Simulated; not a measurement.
VS₂ (P-3m1); spiral at q = 0.

```
CELL_PARAMETERS angstrom
3.26967 0.00000 0.00000
-1.63483 2.83161 0.00000
0.00000 0.00000 5.93307
ATOMIC_POSITIONS crystal
V 0.00000 0.00000 0.00000
S 0.66667 0.33333 0.76062
S 0.33333 0.66667 0.23938
```

The source of the geometry is a structure from the Materials Project; atoms and cell stay fixed.

Functional, mesh and filling: PBE, 9×9×4 k mesh, Fermi–Dirac smearing of 0.05 eV. PAW means the program on its default frozen-core files. Site moments are integrated in spheres about the atoms. Start moments (μB): V1 -0.7.

Iteration by iteration:

| iteration | Harris–Foulkes energy less the last (meV) | density residual (eV) | ∫|m| (μB) |
| --- | --- | --- | --- |
| 1 | -686.470 | 3.3e+00 | 0.6780 |
| 2 | -419.197 | 1.7e+00 | 0.6703 |
| 3 | -75.415 | 4.9e-01 | 0.6976 |
| 4 | 1.355 | 7.7e-02 | 0.7081 |
| 5 | 8.970 | 1.8e-02 | 0.7206 |
| 6 | 5.903 | 4.0e-03 | 0.7672 |
| 7 | 2.092 | 2.8e-04 | 0.7984 |
| 8 | 1.634 | 1.7e-04 | 0.8191 |
| 9 | 1.205 | 2.1e-05 | 0.8339 |
| 10 | 0.854 | 1.3e-05 | 0.8407 |
| 11 | 0.266 | 3.0e-04 | 0.8641 |
| 12 | 0.018 | 5.5e-04 | 0.8955 |
| 13 | 0.001 | 5.5e-05 | 0.9123 |
| 14 | 0.000 | 5.0e-07 | 0.9189 |
| 15 | 0.000 | 2.4e-08 | 0.9202 |
| 16 | 0.000 | 3.2e-09 | 0.9204 |

Site moments (μB): V1 -0.65, S2 0.03, S3 0.03. Cell moment 0.71 μB in the turning frame.

The runs typed with the search for lower states off end where their start leads. None of this fixes the real material's magnetic order: only patterns that fit the cell were computed, at zero temperature, with a functional that can overstate moments.

Timing: the run behind this (3 atoms in its input) took 17 s (wall time) on 2 threads of Intel Xeon Platinum 8259CL (Skylake/Cascade Lake), with a peak memory of 0.52 GiB. Launch command: `dft run input.yaml --threads 2 --pin off --max-ram 6144MiB --backend cpu --events-out ev --progress --plain --runs-dir out`. The host was shared, so the time is rough. The program was a development build.
